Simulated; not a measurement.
Relaxing In8Ga7SbAs16

Method: DFT PBE, scalar-relativistic, plane waves, PAW. Settings: 420 eV cutoff, 3×3×3 k-mesh, Gaussian smearing of 0.10 eV, no spin polarisation.

What was changed: Sb on a Ga site (Wyckoff letter b), charge +0, atoms relaxed at the host's cell.

In a supercell of 32 atoms the defect feels its periodic images.

Spin polarisation was left out.

Command:

```bash
dft run input.yaml --threads 4 --pin off --max-ram 10240MiB --backend cpu --events-out ev --progress --plain --runs-dir out
```

Input:

```yaml
crystal:
  lattice:
    - [0.0, -8.4181630962, 5.9997409579]
    - [-8.4181630962, 0.0, -5.9997409579]
    - [8.4181630962, 0.0, -5.9997409579]
  atoms:
    - { symbol: In, position: [0.5, 0.0, 0.0] }
    - { symbol: In, position: [0.0, 0.25, 0.25] }
    - { symbol: In, position: [0.5, 0.25, 0.75] }
    - { symbol: In, position: [0.5, 0.75, 0.25] }
    - { symbol: In, position: [0.0, 0.0, 0.5] }
    - { symbol: In, position: [0.0, 0.5, 0.0] }
    - { symbol: In, position: [0.5, 0.5, 0.5] }
    - { symbol: In, position: [0.0, 0.75, 0.75] }
    - { symbol: Sb, position: [0.25, 0.25, 1.0] }
    - { symbol: Ga, position: [0.75, 0.5, 0.25] }
    - { symbol: Ga, position: [0.25, 0.5, 0.75] }
    - { symbol: Ga, position: [0.25, 0.0, 0.25] }
    - { symbol: Ga, position: [0.75, 0.25, 0.5] }
    - { symbol: Ga, position: [0.75, 0.75, 1.0] }
    - { symbol: Ga, position: [0.25, 0.75, 0.5] }
    - { symbol: Ga, position: [0.75, 0.0, 0.75] }
    - { symbol: As, position: [0.5, 0.9903642791, 0.7403642791] }
    - { symbol: As, position: [0.0, 0.2403642791, 0.9903642791] }
    - { symbol: As, position: [0.5, 0.2403642791, 0.4903642791] }
    - { symbol: As, position: [0.5, 0.7403642791, 0.9903642791] }
    - { symbol: As, position: [0.0, 0.9903642791, 0.2403642791] }
    - { symbol: As, position: [0.0, 0.4903642791, 0.7403642791] }
    - { symbol: As, position: [0.5, 0.4903642791, 0.2403642791] }
    - { symbol: As, position: [0.0, 0.7403642791, 0.4903642791] }
    - { symbol: As, position: [0.25, 0.2596357209, 0.7596357209] }
    - { symbol: As, position: [0.75, 0.5096357209, 0.0096357209] }
    - { symbol: As, position: [0.25, 0.5096357209, 0.5096357209] }
    - { symbol: As, position: [0.25, 0.0096357209, 0.0096357209] }
    - { symbol: As, position: [0.75, 0.2596357209, 0.2596357209] }
    - { symbol: As, position: [0.75, 0.7596357209, 0.7596357209] }
    - { symbol: As, position: [0.25, 0.7596357209, 0.2596357209] }
    - { symbol: As, position: [0.75, 0.0096357209, 0.5096357209] }
basis:
  ecutwfc: 420
  xc_grid: 2
kpoints:
  mp_grid: { grid: [3, 3, 3], shift: [0.0, 0.0, 0.0] }
hamiltonian:
  xc: pbe
scf:
  occupations: { method: gaussian, width: 0.1 }
output:
  forces: true
  stress: false
  eigenvalues: true
  write_density: true
  write_potential: true
  elf: true
  volumetric_format: npy
relax:
  adjacent_minimum: "off"
  f_tol: 0.025
  max_steps: 45
```

F is the free energy.

Steps:

```csv
step,F − F(1) (eV),largest force component (eV/Å)
1,0.0000,1.578
2,-0.8600,0.282
3,-0.8997,0.113
4,-0.9169,0.017
5,-0.9169,0.017
```

Relaxed structure:

```cif
data_structure
_symmetry_space_group_name_H-M 'P 1'
_symmetry_Int_Tables_number 1
_cell_length_a 10.3374
_cell_length_b 10.3374
_cell_length_c 10.3374
_cell_angle_alpha 109.044
_cell_angle_beta 109.685
_cell_angle_gamma 109.685
_cell_volume 850.35
loop_
_atom_site_label
_atom_site_type_symbol
_atom_site_fract_x
_atom_site_fract_y
_atom_site_fract_z
_atom_site_occupancy
In1 In 0.50488 0.99869 0.00132 1
In2 In 0.99737 0.24868 0.25357 1
In3 In 0.50488 0.25132 0.74869 1
In4 In 0.50263 0.75620 0.25131 1
In5 In 0.99512 0.99643 0.49380 1
In6 In 0.99737 0.50357 0.99868 1
In7 In 0.50263 0.50131 0.50620 1
In8 In 0.99512 0.74380 0.74643 1
Sb1 Sb 0.25000 0.25000 0.00000 1
Ga1 Ga 0.76081 0.50512 0.25512 1
Ga2 Ga 0.25000 0.50569 0.74488 1
Ga3 Ga 0.25000 0.99488 0.25569 1
Ga4 Ga 0.75000 0.25000 0.50000 1
Ga5 Ga 0.75000 0.75000 0.00000 1
Ga6 Ga 0.25000 0.75000 0.50000 1
Ga7 Ga 0.73919 0.99431 0.74431 1
As1 As 0.49480 0.98888 0.73888 1
As2 As 0.97346 0.23726 0.98726 1
As3 As 0.50087 0.23929 0.48869 1
As4 As 0.50087 0.73869 0.98929 1
As5 As 0.99913 0.98843 0.23782 1
As6 As 0.99913 0.48782 0.73843 1
As7 As 0.52654 0.51380 0.26380 1
As8 As 0.00520 0.74407 0.49407 1
As9 As 0.25000 0.26274 0.73620 1
As10 As 0.74940 0.51157 0.01071 1
As11 As 0.25000 0.51112 0.50593 1
As12 As 0.25000 0.98620 0.01274 1
As13 As 0.74940 0.26071 0.26157 1
As14 As 0.75060 0.76131 0.76218 1
As15 As 0.25000 0.75593 0.26112 1
As16 As 0.75060 0.01218 0.51131 1
```

The run converged. It took 3.9 min on 4 threads of AMD EPYC 7B13 (Zen 3), on a shared host, peak memory 4.8 GiB.